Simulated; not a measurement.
Space group Pm-3m (No. 221). a = 3.140 Å, b = 3.140 Å, c = 3.140 Å, α = 90.00°, β = 90.00°, γ = 90.00°
```tsv
atom	site	symmetry	x	y	z
Ta	1b	m-3m	0.5000	0.5000	0.5000
Ru	1a	m-3m	0.0000	0.0000	0.0000
```

Equation of state of this TaRu structure (not necessarily the ground state), with shape and atoms relaxed at each volume where symmetry leaves them free. It has no gap at any of these volumes. All numbers below come from an electronic-structure code, DFT PBEsol, scalar-relativistic, plane waves, PAW.

Settings: cutoff 420 eV, Γ-centred mesh 14×14×14 on the computed 2-atom cell, Gaussian smearing of 0.10 eV; no spin polarisation.

| V (Å³/atom) | E − E(largest V) (meV/atom) | P (GPa) |
| --- | --- | --- |
| 13.620 | 123.05 | 45.38 |
| 14.084 | 12.98 | 31.16 |
| 14.548 | -59.06 | 19.07 |
| 15.012 | -98.86 | 8.79 |
| 15.477 | -111.20 | 0.00 |
| 15.941 | -99.94 | -7.53 |
| 16.405 | -68.43 | -13.96 |
| 17.024 | 0.00 | -21.07 |

Task: Fit a third-order Birch–Murnaghan equation to E(V).

Result: V0 = 15.47 Å³/atom, B0 = 271 GPa, B0' = 4.2.

Spin-orbit coupling is left out, which matters for the bands of heavy elements.

Wall-clock times with 2 atoms in the input, where recorded: PBEsol single point (7 runs), 1.8 to 2.4 s each; PBEsol cell relaxation, 7.7 s. They ran on one thread of Intel Xeon 6975P-C (Granite Rapids). Each time covers all that its run computed. The hosts were shared, so the times are rough. The program was a development build.
